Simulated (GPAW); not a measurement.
Runs of GPAW 26.7.0 on C. Symmetry: P6_3/mmc, No. 194, hexagonal system. The conventional cell has a = 2.522 Å, b = 2.522 Å, c = 8.237 Å, α = 90.00°, β = 90.00°, γ = 120.00°. Around C (site symmetry 3m) lie 4 C at 1.54 Å. Around C (site symmetry 3m) lie 4 C at 1.54 Å. This is a hexagonal form of diamond, not graphite.

```csv
task,level,potentials or basis,cell,band path,band points,data set,optimizer,fmax,gap on the mesh (eV),pressure (GPa),relaxed volume (Å³/atom),largest force (eV/Å)
band structure,r4SCAN,"GPAW PAW data sets (gpaw-data 1.2.1), pw",as given,"GMKGALHA,LM,KH",80,-,-,-,(b),-3.8,-,(c)
relaxation of cell and atoms,PBE+D3,"GPAW PAW data sets (gpaw-data 1.2.1), pw",relaxed to -1 GPa,-,-,-,LBFGS,0.02 eV/Å,4.55,-1.0,-,0.01
relaxation of cell and atoms,PBEint,"PAW data sets generated in the run's folder for this functional, pw",relaxed,-,-,-,BFGS,0.02 eV/Å,4.39,0.1,(a),0.01
relaxation of cell and atoms,PW91,"PAW data sets generated in the run's folder for this functional, pw",relaxed,-,-,-,BFGS,0.05 eV/Å,4.59,-0.1,5.69,0.01
relaxation of cell and atoms,AM05,"PAW data sets generated in the run's folder for this functional, pw",relaxed,-,-,-,BFGS,0.05 eV/Å,4.46,0.2,5.59,0.01
relaxation of cell and atoms,BP86+D3,"PAW data sets generated in the run's folder for this functional, pw",relaxed to 10 GPa,-,-,-,LBFGS,0.02 eV/Å,4.65,10.3,-,0.01
band structure,vdW-DF-cx,"GPAW PAW data sets (gpaw-data 1.2.1), pw",as given,"GMKGALHA,LM,KH",80,-,-,-,4.38,-,-,0.34
```

Alike in all rows: no spin polarisation; k mesh 7 × 7 × 2; cutoff (eV) 800; smearing fermi-dirac 0.05 eV; the mesh is coarse, so values aren't converged.

Q: Fill in the values left out.

A: (a) 5.65; (b) 4.71; (c) 0.42.

Caveats: the real-space grid changes only in steps as the cell moves (some runs); an odd mesh through Γ misses points on the zone boundary, where band edges often lie (some runs); the PAW data sets were made with another functional, which shifts forces and pressure a little (some runs).

Wall time of the runs with 8 atoms in the input: BP86+D3 cell relaxation, 2 min; PW91 cell relaxation, 2.1 min; vdW-DF-cx band structure, 2.2 min; PBE+D3 cell relaxation, 2.5 min; PBEint cell relaxation, 3 min; AM05 cell relaxation, 3 min; r4SCAN band structure, 4.5 min. They ran on one thread of various Arm Neoverse and Intel Xeon processors. Each time covers all that its run computed. The hosts were shared with other jobs, which can slow a run.
